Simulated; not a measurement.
The cell is MgCdTe₂ (R3m) from a database structure; cell and atoms were relaxed with r2SCAN. It is trigonal, R3m (No. 160); a = 4.610 Å, c = 22.501 Å in the conventional setting, 34.51 Å³ an atom. Mg is surrounded by 4 Te at 2.80 Å; Cd is surrounded by 4 Te at 2.84 Å; Te is surrounded by 3 Mg at 2.80 Å and 1 Cd at 2.84 Å; Te is surrounded by 1 Mg at 2.80 Å and 3 Cd at 2.84 Å.

```xyz
4
Lattice="2.3051 1.3309 7.5004 -2.3051 1.3309 7.5004 0.0000 -2.6617 7.5004" Properties=species:S:1:pos:R:3 pbc="T T T"
Mg    0.0000    0.0000   11.2694
Cd    0.0000    0.0000   22.4899
Te    0.0000    0.0000   19.6504
Te    0.0000    0.0000    8.4686
```

5 runs of the program on this cell differ in the functional (and in the settings that go with it). Levels are in eV from each run's valence top; v1 is the last filled band, c1 the first empty one.

Run A, mean stress 0.0 GPa (compression positive):

| point | v4 | v3 | v2 | v1 | c1 | c2 |
| --- | --- | --- | --- | --- | --- | --- |
| Γ | -0.79 | -0.08 | 0.00 | 0.00 | 1.84 | 3.15 |
| T | -0.69 | -0.69 | -0.15 | -0.15 | 2.69 | 3.56 |
| H₂ | -2.25 | -2.11 | -1.23 | -1.17 | 3.52 | 4.17 |
| L | -1.93 | -1.71 | -1.29 | -1.07 | 3.57 | 3.77 |

Run B, mean stress 0.0 GPa (compression positive):

| point | v4 | v3 | v2 | v1 | c1 | c2 |
| --- | --- | --- | --- | --- | --- | --- |
| Γ | -0.85 | -0.07 | 0.00 | 0.00 | 2.80 | 4.07 |
| T | -0.74 | -0.74 | -0.17 | -0.17 | 3.77 | 4.47 |
| H₂ | -2.43 | -2.29 | -1.32 | -1.25 | 4.62 | 5.20 |
| L | -2.06 | -1.85 | -1.39 | -1.15 | 4.67 | 4.79 |

Run C, mean stress +0.9 GPa (compression positive):

| point | v4 | v3 | v2 | v1 | c1 | c2 |
| --- | --- | --- | --- | --- | --- | --- |
| Γ | -0.76 | -0.08 | 0.00 | 0.00 | 1.31 | 2.60 |
| T | -0.66 | -0.66 | -0.15 | -0.15 | 2.24 | 2.97 |
| H₂ | -2.19 | -2.08 | -1.20 | -1.15 | 3.13 | 3.77 |
| L | -1.90 | -1.69 | -1.25 | -1.05 | 3.19 | 3.34 |

Run D, mean stress -2.2 GPa (compression positive):

| point | v4 | v3 | v2 | v1 | c1 | c2 |
| --- | --- | --- | --- | --- | --- | --- |
| Γ | -0.75 | -0.07 | 0.00 | 0.00 | 1.08 | 2.43 |
| T | -0.64 | -0.64 | -0.16 | -0.16 | 2.06 | 2.81 |
| H₂ | -2.21 | -2.11 | -1.20 | -1.16 | 3.01 | 3.65 |
| L | -1.93 | -1.70 | -1.24 | -1.06 | 3.06 | 3.23 |

Run E, mean stress +0.1 GPa (compression positive):

| point | v4 | v3 | v2 | v1 | c1 | c2 |
| --- | --- | --- | --- | --- | --- | --- |
| Γ | -0.83 | -0.08 | 0.00 | 0.00 | 2.17 | 3.40 |
| T | -0.72 | -0.72 | -0.16 | -0.16 | 3.11 | 3.79 |
| H₂ | -2.37 | -2.23 | -1.30 | -1.22 | 3.95 | 4.53 |
| L | -2.02 | -1.81 | -1.36 | -1.12 | 3.99 | 4.11 |

Task: Match the runs to LDA, PBE, r2SCAN, HSE06, PBE0.

Result: A is r2SCAN, B is PBE0, C is PBE, D is LDA, E is HSE06. In order of the gap: LDA 1.08, PBE 1.31, r2SCAN 1.84, HSE06 2.17, PBE0 2.80 eV.

(Simulation; spin polarisation is off.)

No spin-orbit coupling is included; it can move band edges with weight on the heavy atoms by tenths of an eV.

The program warns that its thresholds are loose for a hybrid's stress.

Wall time of the runs with 4 atoms in the input: LDA single point, 4 s; PBE band structure, 7.5 s; r2SCAN single point, 9.1 s; r2SCAN relaxation, 32 s; PBE relaxation, 36 s; PBE0 single point, 98 s; HSE06 single point, 1.7 min. They ran on 2 threads of Intel Xeon 6975P-C (Granite Rapids) or Intel Xeon Platinum 8259CL (Skylake/Cascade Lake). Launch command: `dft run input.yaml --threads 2 --pin off --max-ram 2211MiB --backend cpu --events-out ev --progress --plain --runs-dir out`. Each time covers all that its run computed. The hosts were shared, and the program was a development build.
